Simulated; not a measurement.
The system is YN.

```
CELL_PARAMETERS angstrom
0.00000 2.43850 2.43850
2.43850 0.00000 2.43850
2.43850 2.43850 0.00000
ATOMIC_POSITIONS crystal
Y 0.00000 0.00000 0.00000
N 0.50000 0.50000 0.50000
```

Base run:

```yaml
Program: an electronic-structure code
Functional: r2SCAN
Potentials_or_basis: all-electron LAPW, scalar-relativistic
Cutoff: 246 eV (chosen from the basis error)
Basis_error_allowed: 0.001 eV/atom
k_mesh: 9 × 9 × 9
Occupations: fermi-dirac, width 0.05 eV
Spin: no spin polarisation
```

Its results: band gap on the k mesh 0.62 eV, indirect (least direct gap 1.03 eV); pressure 2.0 GPa.

The run is repeated on the same cell with these changes: functional from r2SCAN to LDA. What comes out?

Band gap on the k mesh 0.15 eV, indirect (least direct gap 0.55 eV); pressure -5.9 GPa.

r2SCAN gives the wider gap, since meta-GGAs in the generalised Kohn-Sham scheme recover part of the derivative discontinuity.

A k mesh can miss the band edges.

Wall-clock times with 2 atoms in the input: LDA band structure, 12 s; r2SCAN band structure, 13 s. They ran on one thread of AMD EPYC 7R43 (Zen 3). Each time covers all that its run computed. The hosts were shared with other jobs. The program was a development build.
